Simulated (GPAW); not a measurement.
Here is a GPAW 26.7.0 calculation.

The input run.py:

```python
from ase import Atoms
from ase.eos import EquationOfState
from ase.io import Trajectory
from ase.units import GPa
from gpaw import GPAW, PW, setup_paths

setup_paths.insert(0, '.')

atoms = Atoms(['Ta', 'Ta', 'N', 'C'],
              cell=[[3.146767, 0.0, 0.0],
                    [0.0, 3.146767, 0.0],
                    [0.0, 0.0, 4.4577]],
              scaled_positions=[[0.5, 0.5, 0.5],
                                [0.0, 0.0, 0.0],
                                [0.5, 0.5, 0.0],
                                [0.0, 0.0, 0.5]],
              pbc=True)

traj = Trajectory('eos.traj', 'w')
volumes, energies = [], []
for x in [0.94, 0.96, 0.98, 1.0, 1.02, 1.04, 1.06]:
    a = atoms.copy()
    a.set_cell(atoms.cell * x**(1 / 3), scale_atoms=True)
    calc = GPAW(mode=PW(800),
                xc='PBEsol',
                kpts={'size': (8, 8, 6), 'gamma': True},
                occupations={'name': 'fermi-dirac', 'width': 0.05},
                nbands=33,
                convergence={'density': 1e-05, 'energy': 1e-05},
                maxiter=150,
                txt=f'eos-{x:.2f}.txt')
    a.calc = calc
    energies.append(a.get_potential_energy(force_consistent=True))
    volumes.append(a.get_volume())
    p = -a.get_stress()[:3].mean() / GPa
    calc.write(f'eos-{x:.2f}.gpw')
    traj.write(a)
    print(f'{x:.2f} {volumes[-1]:10.4f} A^3 {energies[-1]:14.6f} eV {p:9.3f} GPa', flush=True)

v0, e0, B = EquationOfState(volumes, energies, eos='birchmurnaghan').fit()
print(f'V0 = {v0:.4f} A^3, E0 = {e0:.6f} eV, B0 = {B / GPa:.2f} GPa')
```

Potentials or basis: PAW data sets generated in the run's folder for this functional, pw.

The run is started by

```sh
$ gpaw-setup -f PBEsol C N Ta
$ OMP_NUM_THREADS=1 python run.py
```

Q: Estimate the equilibrium volume.

A: 10.71 Å³/atom.

Q: Predict the pressure derivative of the bulk modulus.

A: 4.3.

Q: What does it give for the bulk modulus at fixed shape and positions?

A: 350 GPa.

Energy against volume, from the lowest point:
| volume (Å³/atom) | energy (meV/atom) |
| --- | --- |
| 10.373 | 11.48 |
| 10.594 | 0.47 |
| 10.814 | 0.00 |
| 11.035 | 9.00 |
| 11.256 | 26.50 |
| 11.477 | 51.61 |
| 11.697 | 83.53 |

Caveat: the cell was scaled at fixed shape and fractional positions, which overstates the stiffness of a crystal with free parameters, most of all of layers and chains. Spin-orbit coupling is left out, which matters for the levels of Ta.

Timing: the PBEsol equation of state behind this (4 atoms in its input) took 9.4 min on one thread of Arm Neoverse V2. The host was shared with other jobs, which can slow a run.
